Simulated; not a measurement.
The system is BaF2 (Frankdicksonite).

```
Ba F
1.0
     0.00000    3.10005    3.10005
     3.10005    0.00000    3.10005
     3.10005    3.10005    0.00000
Ba F
1 2
Direct
  0.00000 0.00000 0.00000
  0.75000 0.75000 0.75000
  0.25000 0.25000 0.25000
```

```yaml
Program: an electronic-structure code
Task: relaxation of cell and atoms
Functional: revPBE
Potentials_or_basis: built-in PAW
Cutoff: "420 eV (not typed: the program's choice for these potentials)"
k_mesh: 8 × 8 × 8
Occupations: fermi-dirac, width 0.05 eV
Spin: no spin polarisation
```

At the start: volume 19.86 Å³/atom.

How do energy, volume and symmetry change on relaxing?

It ends after 7 steps and the volume is 21.14 Å³/atom (+6.4 %); space group Fm-3m (No. 225, to 0.05 Å).

The path:
```csv
step,energy change (eV),largest force (eV/Å),volume (Å³)
1,0.0000,0.0000,59.58
2,-0.0269,0.0000,63.19
3,-0.0275,0.0000,62.98
4,-0.0382,0.0000,62.98
5,-0.0379,0.0000,63.35
6,-0.0377,0.0000,63.41
7,-0.0387,0.0000,63.41
```

Final structure:
```cif
data_structure
_symmetry_space_group_name_H-M 'P 1'
_symmetry_Int_Tables_number 1
_cell_length_a 4.4761
_cell_length_b 4.4761
_cell_length_c 4.4761
_cell_angle_alpha 60.000
_cell_angle_beta 60.000
_cell_angle_gamma 60.000
_cell_volume 63.41
loop_
_atom_site_label
_atom_site_type_symbol
_atom_site_fract_x
_atom_site_fract_y
_atom_site_fract_z
_atom_site_occupancy
Ba1 Ba 0.00000 0.00000 0.00000 1
F1 F 0.75000 0.75000 0.75000 1
F2 F 0.25000 0.25000 0.25000 1
```

Caveat: the plane-wave basis is chosen anew once the cell has moved, so the energies of steps on either side of that aren't comparable; the pressure holds a Pulay correction of +0.3 GPa for the finite cutoff; the PAW data sets come from PBE, with cores solved anew for the run's functional, which leaves a small shift of forces and pressure.

Cost: the revPBE cell relaxation behind this (3 atoms in its input) needed 5.7 s on 2 threads of Arm Neoverse V2, with a peak memory of 0.34 GiB. The command was `dft run input.yaml --threads 2 --pin off --max-ram 5632MiB --backend cpu --events-out ev --progress --plain --runs-dir out`. The host was shared with other jobs. The program was a development build.
